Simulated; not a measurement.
**F interstitial in Si**

Theory: DFT PBE, scalar-relativistic, plane waves, PAW. (420 eV cutoff, 3×3×3 k-mesh, Gaussian smearing of 0.02 eV, collinear spin in charge 0 alone)

Host crystal, relaxed:

```xyz
4
Lattice="3.8513 0.0000 0.0000 -1.9256 3.3353 0.0000 0.0000 0.0000 6.3650" Properties=species:S:1:pos:R:3 pbc="T T T"
Si    0.0000    2.2235    0.4006
Si    1.9256    1.1118    3.5831
Si    0.0000    2.2235    2.7820
Si    1.9256    1.1118    5.9645
```

Supercell of 16 atoms, rows in host cell vectors: 0 0 1; 2 0 0; 0 2 0. Atoms relax at the host's cell, keeping the symmetry that the supercell leaves at the site. The cell is small, so energies carry finite-size errors of tenths of an eV. The host's Kohn–Sham gap is 0.45 eV. Atoms are taken from and returned to the elements' standard states. Charged cells are corrected for image charges with the computed static dielectric tensor (mean 13.0) and aligned with the host's potential at far atoms (alignment terms reach 0.43 eV; the program doubts the alignment in some charges, where it is up to 0.43 eV). No band-filling term is added, and the Fermi level counts from the host's valence band top.

Starting moments were lost in some runs.

Defect: F interstitial at (0.000, 0.000, 0.250) of the host cell.

(1) What is the formation energy of the neutral defect?

(2) Does the neutral defect carry a moment, and how do its surroundings relax?

(3) Charges +1, 0, -1 were computed. Which is stable where in the gap?

## Answers

(1) -1.62 eV.

(2) It adds no moment. The nearest neighbours before are 6 Si at 2.52 Å; after relaxation the atoms near the site are 6 Si at 2.52 Å; the largest move is 0.02 Å.

(3) Among the charges computed the stable one is -1 at the valence band top and stays so across the gap. In charge +1, 0 the extra carrier would gain by moving to a band edge of the host, so it isn't bound in the gap. In charge +1, 0 the cell has partly filled bands: a level of the defect may be part filled, the carrier may sit in the host's bands, or levels may cross between the k points, so transitions that involve it are doubtful. Without the alignment that the program doubts, the level (0/-1) would lie at 0.03 eV, inside the gap, so these runs don't decide whether the defect changes charge there. Other sites of the defect weren't tried. Levels between neighbouring charges: (+1/0) -0.95 eV, (0/-1) -0.40 eV.

Timing: 6 of the runs behind this (inputs of 2 to 17 atoms) took 1.4 to 20 s of wall time each (median 6.2 s), on 1 to 4 threads of Arm Neoverse V2 or Intel Xeon at 2.5 GHz (Skylake/Cascade Lake), where recorded. For example: PBE single point (16 atoms), 4.3 s on 4 threads; PBE relaxation (3 runs, 17 atoms), 8.1 to 20 s each on 4 threads. Launch command of the longest: `dft run input.yaml --threads 4 --pin off --max-ram 10240MiB --backend cpu --events-out ev --progress --plain --runs-dir out`. The times give a sense of scale, and aren't a controlled comparison. Some machines were shared with other jobs. The program was a development build.
